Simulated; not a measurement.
# SnS2 (Berndtite-2T) under changes of volume

One of the cells (22.432 Å³/atom); the others are scaled copies at fixed shape and fractional positions:

```xyz
3
Lattice="3.6390 0.0000 0.0000 -1.8195 3.1515 0.0000 0.0000 0.0000 5.8680" Properties=species:S:1:pos:R:3 pbc="T T T"
Sn    0.0000    0.0000    0.0000
S     1.8195    1.0505    4.4010
S     0.0000    2.1010    1.4670
```

| Property | Result |
| --- | --- |
| Program | unnamed code |
| Functional | PBE |
| Potentials or basis | NC with PseudoDojo standard (PBE files) |
| Cutoff | 980 eV (not typed: the program's choice for these potentials) |
| k mesh | 8 × 8 × 5 |
| Occupations | fermi-dirac, width 0.05 eV |
| Spin | no spin polarisation |

```csv
volume (Å³/atom),energy over the lowest point (meV/atom),pressure (GPa),gap on the mesh (eV),largest force (eV/Å)
21.086,76.65,10.8,1.60,0.927
21.535,?,?,?,?
21.983,29.67,6.2,1.51,0.454
22.432,15.09,4.3,1.46,0.246
22.880,5.63,2.5,1.42,0.055
23.329,0.76,1.0,1.38,0.121
23.778,0.00,-0.4,1.33,0.284
```

Problem. What does the run at 21.535 Å³/atom give?

Solution. Energy over the lowest point 49.97 meV/atom; pressure 8.3 GPa; gap on the mesh 1.56 eV; largest force 0.681 eV/Å.

Worked out: A Birch-Murnaghan fit of order 3 (a polynomial in V^(-2/3)) to the other rows has its minimum at 23.64 Å³/atom with B0 = V·E''(V) = 72 GPa and B' = 4.8 at fixed shape and positions, which overstates the stiffness. It gives 49.94 meV/atom at 21.535 Å³/atom, against the run's 49.97, and -dE/dV = 8.3 GPa, against 8.3. A straight line through the other rows of the gap, of slope -2.23 eV per unit of ln V, gives 1.55 eV, against the run's 1.56.

Energies are extrapolated to zero smearing.

Caveats: odd divisions of the mesh miss points on the zone boundary, where band edges often lie, so the gap on the mesh can be too wide; spin-orbit coupling is left out, which moves the levels of the heavy elements; this functional lacks dispersion, which binds the layers, so the pressure and a relaxed spacing across them are unreliable.

A mesh can miss the band edges.

Time and hardware: 7 timed runs behind this (PBE single point; inputs of 3 atoms) took 4.4 to 6.3 s of wall time each (median 5 s), on 2 threads of Intel Xeon at 2.6 GHz (Ice Lake). Launch command: `dft run input.yaml --threads 2 --pin off --max-ram 5120MiB --backend cpu --events-out ev --progress --plain --runs-dir out`. The hosts were shared, so the times are rough. The program was a development build.
